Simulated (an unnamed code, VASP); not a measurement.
**BaH4O3 in VASP and in the unnamed code**

File POSCAR:

```
BaH4O3
1.0
    3.9890300000      0.0000000000      0.0000000000
    0.0000000000      7.0069460000      0.0000000000
   -0.0892600000      0.0000000000      6.3875770000
Ba H O
2 8 6
Direct
    0.9957740000      0.2407550000      0.6557770000
    0.0042260000      0.7407550000      0.3442230000
    0.8044330000      0.1976150000      0.1273200000
    0.2065000000      0.1988000000      0.1273610000
    0.1955670000      0.6976150000      0.8726800000
    0.7935000000      0.6988000000      0.8726390000
    0.5033130000      0.4075860000      0.0092420000
    0.4966870000      0.9075860000      0.9907580000
    0.5199380000      0.5518710000      0.6042470000
    0.4800620000      0.0518710000      0.3957530000
    0.0083660000      0.1480710000      0.2093810000
    0.9916340000      0.6480710000      0.7906190000
    0.5016510000      0.2723990000      0.9686970000
    0.4983490000      0.7723990000      0.0313030000
    0.5052800000      0.4795360000      0.4735200000
    0.4947200000      0.9795360000      0.5264800000
```

The input INCAR.step1:

```
ALGO = Normal
EDIFF = 1E-4
ENCUT = 520
GGA = PE
ISMEAR = -1
LASPH = True
LCHARG = False
LREAL = Auto
LWAVE = True
NBANDS = 46
NELM = 100
PREC = Accurate
SIGMA = 0.02
```

Contents of INCAR.step2:

```
ALGO = Normal
EDIFF = 1E-8
ENCUT = 520
ISIF = 2
ISMEAR = -1
ISTART = 1
LASPH = True
LCHARG = False
LEFG = True
LMIXTAU = True
LREAL = Auto
LWAVE = False
METAGGA = R2SCAN
NBANDS = 46
NELM = 100
PREC = Accurate
SIGMA = 0.02
```

Contents of KPOINTS:

```
k-points
0
Gamma
  5 3 3
```

Input for the unnamed code:

```yaml
crystal:
  lattice:
    - [3.98903, 0.0, 0.0]
    - [0.0, 7.006946, 0.0]
    - [-0.08926, 0.0, 6.387577]
  atoms:
    - { symbol: Ba, position: [0.995774, 0.240755, 0.655777] }
    - { symbol: Ba, position: [0.004226, 0.740755, 0.344223] }
    - { symbol: H, position: [0.804433, 0.197615, 0.12732] }
    - { symbol: H, position: [0.2065, 0.1988, 0.127361] }
    - { symbol: H, position: [0.195567, 0.697615, 0.87268] }
    - { symbol: H, position: [0.7935, 0.6988, 0.872639] }
    - { symbol: H, position: [0.503313, 0.407586, 0.009242] }
    - { symbol: H, position: [0.496687, 0.907586, 0.990758] }
    - { symbol: H, position: [0.519938, 0.551871, 0.604247] }
    - { symbol: H, position: [0.480062, 0.051871, 0.395753] }
    - { symbol: O, position: [0.008366, 0.148071, 0.209381] }
    - { symbol: O, position: [0.991634, 0.648071, 0.790619] }
    - { symbol: O, position: [0.501651, 0.272399, 0.968697] }
    - { symbol: O, position: [0.498349, 0.772399, 0.031303] }
    - { symbol: O, position: [0.50528, 0.479536, 0.47352] }
    - { symbol: O, position: [0.49472, 0.979536, 0.52648] }
kpoints:
  mp_grid: { grid: [5, 3, 3] }
scf:
  occupations: { method: fermi_dirac, width: 0.02 }
hamiltonian:
  xc: r2scan
  pseudopotentials: { kind: paw }
output:
  forces: true
  stress: true
  populations: true
  efg:
    quadrupole_moments_barn: { Ba: 0.236, H: 0.00285783, O: -0.02558 }
    contact_densities: true
```

Alike in both runs: task electric field gradients; functional r2SCAN; k mesh 5 × 3 × 3; occupations fermi-dirac, width 0.02 eV; no spin polarisation.

|  | VASP | unnamed code |
| --- | --- | --- |
| version | VASP 6.6.1 | unnamed code |
| potentials or method | VASP PAW PBE potentials, release 64 (Ba_sv, H, O) | plane-wave PAW, scalar-relativistic |
| plane-wave cutoff (eV) | 520 | 500 |
| valence electrons in the cell | 64 | 64 |

VASP gave:

```
gap on the k mesh at the Fermi level (eV)                      : 4.71
pressure (GPa)                                                 : -2.6
largest component of the traceless stress (GPa)                : 0.50
rms of the force components (eV/Å)                             : 0.256
Vzz of the field gradient on the site that differs most (V/Å²) : 105.9
```

Task: What did the unnamed code give for the same quantities?

Result: gap on the k mesh at the Fermi level (eV): 4.78; pressure (GPa): -3.2; largest component of the traceless stress (GPa): 0.52; rms of the force components (eV/Å): 0.329; Vzz of the field gradient on the site that differs most (V/Å²): 101.4.

Atom by atom the forces differ by 0.081 eV/Å (rms over components). The unnamed code warned: «gradients_without_spin_orbit».

Caveats: the PAW data sets were made with another functional, which shifts forces and pressure a little (VASP); spin-orbit coupling is left out, which moves the levels of the heavy elements. r2SCAN opens gaps a little over a GGA but as a rule still falls short of measured ones.

Cost of the runs:

|  | VASP | unnamed code |
| --- | --- | --- |
| wall time | not given | 49 s |
| run on | 1 core | 1 thread |
| processor | Intel Xeon Platinum 8488C (Sapphire Rapids) | Arm Neoverse V1 |
| launch command | `mpirun -np 1 vasp_std > vasp.out` | `dft run input.yaml --threads 1 --pin off --max-ram 2560MiB --backend cpu --events-out ev --progress --plain --runs-dir out` |

Each time is that of a single run on a shared host, so it is rough. A run may also have computed things that aren't shown. The unnamed code was a development build.
